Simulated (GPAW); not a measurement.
Write an ASE script for GPAW 26.7.0 that does the following.

```yaml
Task: band structure
Functional: PBEsol
Potentials_or_basis: PAW data sets generated in the run's folder for this functional
Cutoff: 800 eV
Basis: pw
k_mesh: 8 × 8 × 6
Occupations: fermi-dirac, width 0.05 eV
Spin: collinear spin, ferromagnetic start
Starting_moments: "[3.0, 0.0, 0.0] μB"
Hubbard_terms: Cr d U = 3 eV
Maxiter: 150
Band_path: GMKGALHA,LM,KH
Band_points: 60
```

The system is CrB2.

```xyz
3
Lattice="2.9700 0.0000 0.0000 -1.4850 2.5721 0.0000 0.0000 0.0000 3.0700" Properties=species:S:1:pos:R:3 pbc="T T T"
Cr    0.0000    0.0000    0.0000
B     1.4850    0.8574    1.5350
B     0.0000    1.7147    1.5350
```

These files were run (other wordings do the same):

run.py

```python
from ase import Atoms
from ase.dft.bandgap import bandgap
from ase.io import write
from ase.units import GPa
from gpaw import GPAW, PW, setup_paths

setup_paths.insert(0, '.')

atoms = Atoms(['Cr', 'B', 'B'],
              cell=[[2.97, 0.0, 0.0],
                    [-1.485, 2.5720954492, 0.0],
                    [0.0, 0.0, 3.07]],
              scaled_positions=[[0.0, 0.0, 0.0],
                                [0.6666666667, 0.3333333333, 0.5],
                                [0.3333333333, 0.6666666667, 0.5]],
              pbc=True)
atoms.set_initial_magnetic_moments([3.0, 0.0, 0.0])

calc = GPAW(mode=PW(800),
            xc='PBEsol',
            kpts={'size': (8, 8, 6), 'gamma': True},
            occupations={'name': 'fermi-dirac', 'width': 0.05},
            setups={'Cr': ':d,3.0'},
            nbands=16,
            convergence={'density': 1e-05, 'energy': 1e-05},
            maxiter=150,
            txt='gpaw.txt')
atoms.calc = calc
energy = atoms.get_potential_energy()
forces = atoms.get_forces()
stress = atoms.get_stress()
calc.write('gs.gpw')
write('result.traj', atoms)
print(f'Energy: {energy:.6f} eV')
print('Forces (eV/A):')
print(forces.round(4))
print('Stress (GPa):', (stress / GPa).round(3))
print('Moments:', calc.get_magnetic_moments().round(3))
print('Fermi level:', round(calc.get_fermi_level(), 4), 'eV')
print(f'Gap: {bandgap(calc)[0]:.4f} eV, direct: {bandgap(calc, direct=True)[0]:.4f} eV')

path = atoms.cell.bandpath('GMKGALHA,LM,KH', npoints=60, eps=1e-4)
bs_calc = calc.fixed_density(kpts=path, symmetry='off', nbands=25,
                             convergence={'bands': 'CBM+6.0', 'eigenstates': 1e-6}, txt='bands.txt')
bs = bs_calc.band_structure()
bs.write('bs.json')
print(f'Gap on the path: {bandgap(bs_calc)[0]:.4f} eV')
```

Potentials or basis: PAW data sets generated in the run's folder for this functional, pw.

Launch:

```sh
$ gpaw-setup -f PBEsol B Cr
$ OMP_NUM_THREADS=1 python run.py
```

Results of the run:

```json
{"Pressure": "11.0 GPa", "Band gap along the path": "none (metal or under the smearing width)", "Net moment": "2.47 μB per cell", "Site moments": "Cr +2.61; B -0.05 μB"}
```

Caveat: a cell with one magnetic atom can't hold antiferromagnetic order, which such compounds often take; the U is typed as a test and isn't derived for this compound.

It took 54 s on 1 thread of Arm Neoverse V2, on a shared host, peak memory 0.28 GiB.
